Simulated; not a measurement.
Geometry optimisation: input, command and trajectory.

```yaml
crystal:
  lattice:
    - [3.0112054203, 0.0, 0.0]
    - [0.0, 3.0112054203, 0.0]
    - [0.0, 0.0, 2.8991258141]
  atoms:
    - { symbol: Ti, position: [0.5, 0.5, 0.5] }
    - { symbol: Ni, position: [0.0, 0.0, 0.0] }
basis:
  ecutwfc: 500
kpoints:
  mp_grid: { grid: [18, 18, 18] }
hamiltonian:
  xc: r2scan
scf:
  occupations: { method: gaussian, width: 0.1 }
output:
  forces: true
  stress: true
  eigenvalues: true
relax:
  adjacent_minimum: "off"
  f_tol: 0.008
  max_steps: 40
  cell: { stress_tol: 0.015, fix: [c, angles] }
```

```bash
dft run input.yaml --threads 1 --pin off --max-ram 2560MiB --backend cpu --events-out ev --progress --plain --runs-dir out
```

Method: DFT r2SCAN, scalar-relativistic, plane waves, PAW.

Of 6 frames 5 are shown, positions in Å and forces in eV/Å; the SCF threshold varies from step to step. Steps run on the plane waves of an earlier cell, with a Pulay correction in the pressure. The basis is chosen afresh for the last frame, the zero of the energies, and at times for earlier ones too; energy and pressure can step there, also at an unchanged geometry. Where two frames share a geometry here, they differ by under 2 meV/atom and 0.3 GPa.

```xyz
2
Lattice="3.0112 0.0000 0.0000 0.0000 3.0112 0.0000 0.0000 0.0000 2.8991" Properties=species:S:1:pos:R:3:forces:R:3 pbc="T T T" step=1 free_energy_over_end_meV_per_atom=0.91 pressure_GPa=2.65
Ti    1.5056    1.5056    1.4496    0.0000    0.0000    0.0000
Ni    0.0000    0.0000    0.0000    0.0000    0.0000    0.0000
2
Lattice="3.0258 0.0000 0.0000 0.0000 3.0258 0.0000 0.0000 0.0000 2.8991" Properties=species:S:1:pos:R:3:forces:R:3 pbc="T T T" step=2 free_energy_over_end_meV_per_atom=0.12 pressure_GPa=0.88
Ti    1.5129    1.5129    1.4496    0.0000    0.0000    0.0000
Ni    0.0000    0.0000    0.0000    0.0000    0.0000    0.0000
2
Lattice="3.0276 0.0000 0.0000 0.0000 3.0276 0.0000 0.0000 0.0000 2.8991" Properties=species:S:1:pos:R:3:forces:R:3 pbc="T T T" step=3 free_energy_over_end_meV_per_atom=0.12 pressure_GPa=0.67
Ti    1.5138    1.5138    1.4496    0.0000    0.0000    0.0000
Ni    0.0000    0.0000    0.0000    0.0000    0.0000    0.0000
2
Lattice="3.0276 0.0000 0.0000 0.0000 3.0276 0.0000 0.0000 0.0000 2.8991" Properties=species:S:1:pos:R:3:forces:R:3 pbc="T T T" step=4 free_energy_over_end_meV_per_atom=0.00 pressure_GPa=0.68
Ti    1.5138    1.5138    1.4496    0.0000    0.0000    0.0000
Ni    0.0000    0.0000    0.0000    0.0000    0.0000    0.0000
2
Lattice="3.0277 0.0000 0.0000 0.0000 3.0277 0.0000 0.0000 0.0000 2.8991" Properties=species:S:1:pos:R:3:forces:R:3 pbc="T T T" step=6 free_energy_over_end_meV_per_atom=0.00 pressure_GPa=0.66
Ti    1.5139    1.5139    1.4496    0.0000    0.0000    0.0000
Ni    0.0000    0.0000    0.0000    0.0000    0.0000    0.0000
```

It took 3.2 min on 1 thread of Arm Neoverse V2, on a shared host, peak memory 0.74 GiB.

Spin polarisation was left out, and a magnetic state may lie lower.